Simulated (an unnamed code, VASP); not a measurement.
CuAu in VASP and in the unnamed code

Contents of INCAR:

```
SYSTEM = CuAu
PREC = Accurate ; ENCUT = 520
EDIFF = 1E-6 ; ISMEAR = 0
SIGMA = 0.1 ; LREAL = .False.
LASPH = .True. ; NELM = 100
ALGO = Fast ; ISIF = 2
LWAVE = .False. ; LCHARG = .False.
GGA = PE ; NBANDS = 18
```

File KPOINTS:

```
regular mesh
0
Gamma
  9 9 9
  0 0 0
```

POSCAR

```
CuAu
1.0
    1.4430568479      0.8331492596      4.2561707609
   -1.4430568479      0.8331492596      4.2561707609
    0.0000000000     -1.6662985192      4.2561707609
Cu Au
1 1
Direct
    0.5000000000      0.5000000000      0.5000000000
    0.0000000000      0.0000000000      0.0000000000
```

Input for the unnamed code:

```yaml
crystal:
  lattice:
    - [1.4430568479, 0.8331492596, 4.2561707609]
    - [-1.4430568479, 0.8331492596, 4.2561707609]
    - [0.0, -1.6662985192, 4.2561707609]
  atoms:
    - { symbol: Cu, position: [0.5, 0.5, 0.5] }
    - { symbol: Au, position: [0.0, 0.0, 0.0] }
basis:
  ecutwfc: 420
kpoints:
  mp_grid: { grid: [9, 9, 9] }
hamiltonian:
  xc: pbe
scf:
  occupations: { method: gaussian, width: 0.1 }
output:
  forces: true
  stress: true
  eigenvalues: true
```

The cell comes from a database or a generator and needn't be the stable form of this composition.

Alike in both runs: task single point; functional PBE; k mesh 9 × 9 × 9; occupations gaussian, width 0.1 eV; no spin polarisation.

|  | VASP | unnamed code |
| --- | --- | --- |
| version | VASP 6.6.1 | unnamed code |
| potentials or method | VASP PAW PBE potentials, release 64 (Cu, Au) | scalar-relativistic, plane waves, PAW |
| plane-wave cutoff (eV) | 520 | 420 |
| valence electrons in the cell | 22 | 38 |

```tsv
	VASP	unnamed code	unnamed code less VASP
gap on the k mesh at the Fermi level (eV)	none	none	-
pressure (GPa)	-1.3	-0.6	+0.74
largest component of the traceless stress (GPa)	2.80	2.67	-0.124
```

A gap of «none» marks a metal or a gap that the smearing closes. The two sets of potentials don't hold the same shells in valence.

Spin-orbit coupling is left out, which matters for the levels of Au.
